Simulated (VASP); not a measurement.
# Ta2C (P-3m1) in VASP: a series of runs

Runs on Ta2C. Level: PBE. Tasks: single point.

All numbers are computed with VASP 6.6.1; they aren't measurements. Logs are shortened: lines on timing, memory, paths and dates and some standing lists are left out, and cuts for length are marked.

### 1 Starting point

The structure is trigonal, space group P-3m1 (No. 164). Conventional cell: a = 3.106 Å, b = 3.106 Å, c = 4.946 Å, α = 90.00°, β = 90.00°, γ = 120.00°. Around Ta (site symmetry 3m) lie 3 C at 2.18 Å. C (site symmetry -3m) has 6 Ta at 2.18 Å as nearest neighbours.

### 2 Single point, PBE

Input file INCAR:

```
ADDGRID = F ; ALGO = Normal
EDIFF = 1E-6 ; ENCUT = 350
GGA = PE ; ISIF = 2
ISMEAR = 0 ; LASPH = T
LCHARG = F ; LREAL = F
LWAVE = F ; NELM = 100
PREC = Accurate ; SIGMA = 0.15
```

Input file KPOINTS:

```
k-points
0
Gamma
  6 6 3
```

Input file POSCAR:

```
Ta2C
1.0
    3.1059000000      0.0000000000      0.0000000000
   -1.5529500000      2.6897883016      0.0000000000
    0.0000000000      0.0000000000      4.9464000000
Ta C
2 1
Direct
    0.6666666667      0.3333333333      0.7479900000
    0.3333333333      0.6666666667      0.2520100000
    0.0000000000      0.0000000000      0.0000000000
```

Potentials or basis: VASP PAW PBE potentials, release 64 (Ta_pv, C).

Started as:

```
cat potpaw_PBE.64/Ta_pv/POTCAR potpaw_PBE.64/C/POTCAR > POTCAR
mpirun -np 1 vasp_std > vasp.out
```

OUTCAR:

```text
EDIFF = 1E-6
   ENCUT = 350
   GGA = PE
   ISIF = 2
   ISMEAR = 0
   LASPH = T
   LREAL = F
   NELM = 100
   PREC = Accurate

 Found     17 irreducible k-points:

 Following reciprocal coordinates:
            Coordinates               Weight
  0.000000  0.000000  0.000000      1.000000
  0.166667  0.000000  0.000000      6.000000
  0.333333  0.000000  0.000000      6.000000
  0.500000  0.000000  0.000000      3.000000
  0.166667  0.166667  0.000000      6.000000
  0.333333  0.166667  0.000000     12.000000
   k-points           NKPTS =     17   k-points in BZ     NKDIM =     17   number of bands    NBANDS=     17
   number of dos      NEDOS =    301   number of ions     NIONS =      3
   total plane-waves  NPLWV =  12000
   dimension x,y,z NGX =    20 NGY =   20 NGZ =   30
   dimension x,y,z NGXF=    40 NGYF=   40 NGZF=   60
   ions per type =               2   1
   NGX,Y,Z   is equivalent  to a cutoff of  10.71, 10.71, 10.08 a.u.
   NGXF,Y,Z  is equivalent  to a cutoff of  21.41, 21.41, 20.17 a.u.
 SYSTEM =  unknown system
   PREC   = accura    normal or accurate (medium, high low for compatibility)
   ISTART =      0    job   : 0-new  1-cont  2-samecut
   ICHARG =      2    charge: 1-file 2-atom 10-const
   ISPIN  =      1    spin polarized calculation?
   LNONCOLLINEAR =      F non collinear calculations
   LSORBIT =      F    spin-orbit coupling
   LASPH  =      T    aspherical Exc in radial PAW
   ENCUT  =  350.0 eV  25.72 Ry    5.07 a.u.   4.74  4.74  7.55*2*pi/ulx,y,z
   NELM   =    100;   NELMIN=  2; NELMDL= -5     # of ELM steps
   EDIFF  = 0.1E-05   stopping-criterion for ELM
   LREAL  =      F    real-space projection
   EDIFFG = 0.1E-04   stopping-criterion for IOM
   NSW    =      0    number of steps for IOM
   IBRION =     -1    ionic relax: 0-MD 1-quasi-New 2-CG
   NFREE  =      0    steps in history (QN), initial steepest desc. (CG)
   ISIF   =      2    stress and relaxation
   ISYM   =      2    0-nonsym 1-usesym 2-fastsym
   POTIM  = 0.5000    time-step for ionic-motion
   TEBEG  =    0.0;   TEEND  =   0.0 temperature during run
   PSTRESS=    0.0 pullay stress
   NELECT =      26.0000    total number of electrons
   NUPDOWN=      -1.0000    fix difference up-down
   EMIN   =  10.00;   EMAX   =-10.00  energy-range for DOS
   EFERMI =   0.00;   METHOD = LEGACY
   ISMEAR =     0;   SIGMA  =   0.15  broadening in eV -4-tet -1-fermi 0-gaus
   EFERMI_NEDOS =   21; number of points for ismear=-14 and -15
   IALGO  =     38    algorithm
   IMIX   =      4    mixing-type and parameters
     AMIX     =   0.40;   BMIX     =  1.00
     AMIX_MAG =   1.60;   BMIX_MAG =  1.00
  volume/ion in A,a.u.               =      13.77        92.95
  Fermi-wavevector in a.u.,A,eV,Ry     =   1.402817  2.650940 26.774843  1.967895
  Thomas-Fermi vector in A             =   2.525541
   LORBIT       =      0    0 simple, 1 ext, 2 COOP (PROOUT), +10 PAW based schemes
   GGA     = PE    functional components
   LHFCALC =     F    Hartree Fock is set to
   AEXX    =    0.0000 exact exchange contribution
   IVDW    =     0    specifies the selected vdW correction
   LEPSILON=     F    determine dielectric tensor
   LRPA    =     F    only Hartree local field effects (RPA)
 non-spin polarized calculation
 Gauss-broadening in eV      SIGMA  =   0.15
  energy-cutoff  :      350.00
  volume of cell :       41.32
 maximum number of plane-waves:       621
 NGX is ok and might be reduce to    20
   NGX =  9   NGY =  9   NGZ = 15

 number of electron      26.0000010 magnetization

 Free energy of the ion-electron system (eV)
  ---------------------------------------------------
  ext. energy  EPLUGINS =         0.00000000
  ---------------------------------------------------
  free energy    TOTEN  =       -34.67830400 eV

  energy without entropy =      -34.67306568  energy(sigma->0) =      -34.67568484

 E-fermi :   6.5736     XC(G=0): -12.7667

 val. band max:        6.5503317720   @ k =   0.0000   0.0000   0.0000
 cond. band min:       6.7907486013   @ k =   0.1667   0.1667   0.3333
 fundamental gap:      0.2404168293
 Fermi energy:         6.5735563245

 k-point     1 :       0.0000    0.0000    0.0000
  band No.  band energies     occupation
      1     -28.2934      2.00000
      2     -27.6147      2.00000
      3     -27.6147      2.00000
      4     -27.5043      2.00000
      5     -27.5043      2.00000
      6     -27.4250      2.00000
      7      -6.4862      2.00000
      8      -0.2858      2.00000
      9       2.9401      2.00000
     10       2.9401      2.00000
     11       3.5004      2.00000
     12       6.5503      1.17332
     13       7.0757      0.00000
     14       7.0757      0.00000
     15       7.6953      0.00000
     16       7.6953      0.00000
     17       8.9464      0.00000

 k-point     2 :       0.1667    0.0000    0.0000
  band No.  band energies     occupation
      1     -28.2217      2.00000
      2     -27.7673      2.00000
      3     -27.6664      2.00000
      4     -27.6517      2.00000
      5     -27.5209      2.00000
      6     -27.4539      2.00000
      7      -5.9977      2.00000
      8       0.4334      2.00000
      9       1.4036      2.00000
     10       2.9778      2.00000
     11       4.1091      2.00000
     12       5.4898      2.00000
     13       6.4085      1.88034
     14       7.3140      0.00000
     15       7.5502      0.00000
     16       7.8418      0.00000
     17       9.7154      0.00000

 k-point     3 :       0.3333    0.0000    0.0000
  band No.  band energies     occupation
      1     -28.0849      2.00000
      2     -28.0329      2.00000
      3     -27.9249      2.00000
      4     -27.7598      2.00000
      5     -27.5629      2.00000
      6     -27.5432      2.00000
      7      -5.1019      2.00000
      8       0.0975      2.00000
      9       1.8280      2.00000
     10       2.7405      2.00000
     11       3.4160      2.00000
     12       4.6677      2.00000
     13       5.8684      2.00000
     14       8.3812      0.00000
     15       9.0975      0.00000
     16       9.8093      0.00000
     17      10.5402      0.00000

 k-point     4 :       0.5000    0.0000    0.0000
  band No.  band energies     occupation
      1     -28.2207      2.00000
      2     -28.0598      2.00000
      3     -27.9110      2.00000
      4     -27.8036      2.00000
      5     -27.6293      2.00000
      6     -27.5859      2.00000
      7      -4.7408      2.00000
      8      -0.2031      2.00000
      9       2.2113      2.00000
     10       2.5456      2.00000
     11       2.8671      2.00000
     12       4.7585      2.00000
     13       6.2812      1.99416
     14       9.8679      0.00000
     15      10.0080      0.00000
     16      11.1763      0.00000
     17      11.6002      0.00000

 k-point     5 :       0.1667    0.1667    0.0000
  band No.  band energies     occupation
      1     -28.0998      2.00000
      2     -27.9193      2.00000
      3     -27.9191      2.00000
      4     -27.7041      2.00000
      5     -27.6009      2.00000
      6     -27.5141      2.00000
      7      -5.3075      2.00000
      8       0.5417      2.00000
      9       1.5219      2.00000
     10       2.6121      2.00000
     11       4.0145      2.00000
     12       4.3985      2.00000
     13       5.7979      2.00000
     14       7.7863      0.00000
     15       8.2579      0.00000
     16       9.6505      0.00000
     17      10.2183      0.00000

 k-point     6 :       0.3333    0.1667    0.0000
  band No.  band energies     occupation
      1     -28.1486      2.00000
      2     -28.0106      2.00000
      3     -27.9121      2.00000
      4     -27.8457      2.00000
      5     -27.6763      2.00000
      6     -27.6267      2.00000
      7      -4.7428      2.00000
      8       0.2896      2.00000
      9       2.1094      2.00000
     10       2.3426      2.00000
     11       3.5664      2.00000
     12       4.5509      2.00000
     13       5.4791      2.00000
     14       8.9099      0.00000
     15       9.5493      0.00000
     16      10.4931      0.00000
     17      11.1454      0.00000

 [... further k-points ...]

------------------------ aborting loop because EDIFF is reached ----------------------------------------

  FORCE on cell =-STRESS in cart. coord.  units (eV):
  Direction    XX          YY          ZZ          XY          YZ          ZX
  --------------------------------------------------------------------------------------
  -------------------------------------------------------------------------------------
  Total        0.7280209      0.7280209      0.4010739      0.0000000      0.0000000      0.0000000
  in kB       28.2266704     28.2266704     15.5503496      0.0000000      0.0000000      0.0000000
  external PRESSURE =      24.0012302 kB  Pullay stress =       0.0000000 kB

 VOLUME and BASIS-vectors are now :
 -----------------------------------------------------------------------------
  energy-cutoff  :      350.00
  volume of cell :       41.32
      direct lattice vectors                 reciprocal lattice vectors
     3.105900000  0.000000000  0.000000000     0.321967868  0.185888235  0.000000000
    -1.552950000  2.689788302  0.000000000     0.000000000  0.371776470  0.000000000
     0.000000000  0.000000000  4.946400000     0.000000000  0.000000000  0.202167233

 POSITION                                       TOTAL-FORCE (eV/Angst)
 -----------------------------------------------------------------------------------
      1.55295      0.89660      3.69986         0.000000      0.000000     -0.461484
     -0.00000      1.79319      1.24654        -0.000000      0.000000      0.461484
      0.00000      0.00000      0.00000        -0.000000      0.000000      0.000000
 -----------------------------------------------------------------------------------
    total drift:                                0.000000     -0.000000      0.000000

  FREE ENERGIE OF THE ION-ELECTRON SYSTEM (eV)
  ---------------------------------------------------
  free  energy   TOTEN  =       -34.6783040009 eV

  energy  without entropy=      -34.6730656840  energy(sigma->0) =      -34.67568484
```

It took 11 s on 1 thread of AMD EPYC 7R43 (Zen 3), shared host; peak memory 0.09 GiB.

The run converged, but a check on its numbers failed (symmetry, net force, bounds or a known fault of this set-up), so they aren't taken as properties of the crystal.

Caveat: the k mesh is coarse (spacing up to 0.42 Å⁻¹), so the values aren't converged; the cutoff lies under the usual one of these potentials, so the numbers hold a large basis-set error.

### 3 Single point, PBE

INCAR is that of step 2.

KPOINTS is that of step 2.

Input file POSCAR:

```
Ta2C
1.0
    3.1059000000      0.0000000000      0.0000000000
   -1.5529500000      2.6897883016      0.0000000000
    0.0000000000      0.0000000000      4.9464000000
Ta C
2 1
Direct
    0.6659420000      0.3523270000      0.7516750000
    0.3368170000      0.6397360000      0.2413060000
    0.0096560000      0.0175360000      0.0013920000
```

Potentials or basis: VASP PAW PBE potentials, release 64 (Ta_pv, C).

Started as:

```
cat potpaw_PBE.64/Ta_pv/POTCAR potpaw_PBE.64/C/POTCAR > POTCAR
mpirun -np 1 vasp_std > vasp.out
```

Run time: 27 s. Hardware: 1 thread of AMD EPYC 7R43 (Zen 3), shared host; peak memory 0.11 GiB.

The run converged, but a check on its numbers failed (symmetry, net force, bounds or a known fault of this set-up), so they aren't taken as properties of the crystal.

Caveat: the k mesh is coarse (spacing up to 0.42 Å⁻¹), so the values aren't converged; the cutoff lies under the usual one of these potentials, so the numbers hold a large basis-set error.

### 4 Single point, PBE

Changes to INCAR since step 3:

```diff
@@ -1,3 +1,3 @@
 ADDGRID = F ; ALGO = Normal
-EDIFF = 1E-6 ; ENCUT = 350
+EDIFF = 1E-6 ; ENCUT = 400
 GGA = PE ; ISIF = 2
```

KPOINTS is that of step 3.

Input file POSCAR:

```
Ta2C
1.0
    3.1059000000      0.0000000000      0.0000000000
   -1.5529500000      2.6897883016      0.0000000000
    0.0000000000      0.0000000000      4.9464000000
Ta C
2 1
Direct
    0.6666666667      0.3333333333      0.7479900000
    0.3333333333      0.6666666667      0.2520100000
    0.0000000000      0.0000000000      0.0000000000
```

Started as:

```
cat potpaw_PBE.64/Ta_pv/POTCAR potpaw_PBE.64/C/POTCAR > POTCAR
mpirun -np 1 vasp_std > vasp.out
```

Run time: 11 s. Hardware: 1 thread of AMD EPYC 7R43 (Zen 3), shared host; peak memory 0.1 GiB.

These settings aren't checked as converged: the numbers below hold their error.

Results:

- Free energy: -34.6804 eV
- Largest force: 0.458 eV/Å
- Band gap on the k mesh: none (metal or under the smearing width)

Caveat: the k mesh is coarse (spacing up to 0.42 Å⁻¹), so the values aren't converged; the cutoff is under 1.25 times the usual one of these potentials, so pressure, stress and relaxed cells hold a basis-set (Pulay) error.

### 5 Single point, PBE

INCAR is that of step 4.

KPOINTS is that of step 4.

Input file POSCAR:

```
Ta2C
1.0
    3.1059000000      0.0000000000      0.0000000000
   -1.5529500000      2.6897883016      0.0000000000
    0.0000000000      0.0000000000      4.9464000000
Ta C
2 1
Direct
    0.6659420000      0.3523270000      0.7516750000
    0.3368170000      0.6397360000      0.2413060000
    0.0096560000      0.0175360000      0.0013920000
```

Started as:

```
cat potpaw_PBE.64/Ta_pv/POTCAR potpaw_PBE.64/C/POTCAR > POTCAR
mpirun -np 1 vasp_std > vasp.out
```

Run time: 27 s. Hardware: 1 thread of AMD EPYC 7R43 (Zen 3), shared host; peak memory 0.11 GiB.

The run converged, but some of its settings lie outside the range that counts as converged, so its numbers aren't taken as properties of the crystal.

Results:

```yaml
Free_energy: -34.4949 eV
Largest_force: 2.524 eV/Å
Band_gap_on_the_k_mesh: none (metal or under the smearing width)
```

Caveat: the k mesh is coarse (spacing up to 0.42 Å⁻¹), so the values aren't converged; the cutoff is under 1.25 times the usual one of these potentials, so pressure, stress and relaxed cells hold a basis-set (Pulay) error.

### 6 Single point, PBE

Changes to INCAR since step 5:

```diff
@@ -6,2 +6,2 @@
 LWAVE = F ; NELM = 100
-PREC = Accurate ; SIGMA = 0.15
+PREC = Accurate ; SIGMA = 0.4
```

KPOINTS is that of step 5.

Input file POSCAR:

```
Ta2C
1.0
    3.1059000000      0.0000000000      0.0000000000
   -1.5529500000      2.6897883016      0.0000000000
    0.0000000000      0.0000000000      4.9464000000
Ta C
2 1
Direct
    0.6666666667      0.3333333333      0.7479900000
    0.3333333333      0.6666666667      0.2520100000
    0.0000000000      0.0000000000      0.0000000000
```

Potentials or basis: VASP PAW PBE potentials, release 64 (Ta_pv, C).

Started as:

```
cat potpaw_PBE.64/Ta_pv/POTCAR potpaw_PBE.64/C/POTCAR > POTCAR
mpirun -np 1 vasp_std > vasp.out
```

Wall time 12 s (1 thread of AMD EPYC 7R43 (Zen 3), shared host); peak memory 0.1 GiB.

These settings aren't checked as converged: the numbers below hold their error.

What came out:

```yaml
Free_energy: -34.7057 eV
Largest_force: 0.385 eV/Å
Band_gap_on_the_k_mesh: none (metal or under the smearing width)
```

Caveat: the k mesh is coarse (spacing up to 0.42 Å⁻¹), so the values aren't converged; the cutoff is under 1.25 times the usual one of these potentials, so pressure, stress and relaxed cells hold a basis-set (Pulay) error.

### 7 For comparison

An earlier run on the cell as given: functional PBE; potentials or basis VASP PAW PBE potentials, release 64 (Ta_pv, C); cutoff 520 eV; k mesh 10 × 10 × 6; occupations fermi-dirac, width 0.05 eV; no spin polarisation.

* Pressure: 4.4 GPa
* Largest force: 0.235 eV/Å
* Band gap on the k mesh: none (metal or under the smearing width)
